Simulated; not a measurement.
SrFeO3:

```
CELL_PARAMETERS angstrom
3.82881 0.00000 0.00000
0.00000 3.82881 0.00000
0.00000 0.00000 3.82881
ATOMIC_POSITIONS crystal
Sr 0.00000 0.00000 0.00000
Fe 0.50000 0.50000 0.50000
O 0.50000 0.50000 0.00000
O 0.50000 0.00000 0.50000
O 0.00000 0.50000 0.50000
```

The cell is a database's computed one.

- Program: an electronic-structure code
- Task: relaxation of cell and atoms
- Functional: LDA
- Potentials or basis: built-in PAW
- Cutoff: 420 eV (not typed: the program's choice for these potentials)
- k mesh: 7 × 7 × 7
- Occupations: fermi-dirac, width 0.05 eV
- Spin: collinear spin, ferromagnetic start
- Starting moments: [0.0, 3.0, 0.0, 0.0, 0.0] μB

At the start: volume 11.23 Å³/atom.

Question: Where does the relaxation end?

Answer: It ends after 7 steps and the volume is 10.37 Å³/atom (-7.6 %); space group Pm-3m (No. 221, to 0.05 Å); moment 3.00 μB per cell.

Step by step:
| step | energy change (eV) | largest force (eV/Å) | volume (Å³) |
| --- | --- | --- | --- |
| 1 | 0.0000 | 0.0000 | 56.13 |
| 2 | -0.1739 | 0.0000 | 53.22 |
| 3 | -0.1982 | 0.0000 | 51.91 |
| 4 | -0.1977 | 0.0000 | 51.99 |
| 5 | -0.1801 | 0.0000 | 51.99 |
| 6 | -0.1813 | 0.0000 | 51.85 |
| 7 | -0.1807 | 0.0000 | 51.85 |

Final structure:
```
Sr Fe O
1.0
     3.72886    0.00000    0.00000
     0.00000    3.72886    0.00000
     0.00000    0.00000    3.72886
Sr Fe O
1 1 3
Direct
  0.00000 0.00000 0.00000
  0.50000 0.50000 0.50000
  0.50000 0.50000 0.00000
  0.50000 0.00000 0.50000
  0.00000 0.50000 0.50000
```

Caveat: the plane-wave basis is chosen anew once the cell has moved, so the energies of steps on either side of that aren't comparable; the pressure holds a Pulay correction of +1.0 GPa for the finite cutoff; a cell with one magnetic atom can't hold antiferromagnetic order, which such compounds often take; the PAW data sets come from PBE, with cores solved anew for the run's functional, which leaves a small shift of forces and pressure.

Cost: a run of the LDA cell relaxation behind this (5 atoms in its input) took 32 s of wall time on one thread of Intel Xeon at 2.3 GHz, with a peak memory of 0.42 GiB. Launch command: `dft run input.yaml --threads 1 --pin off --max-ram 3584MiB --backend cpu --events-out ev --progress --plain --runs-dir out`. The host was shared, and the program was a development build.
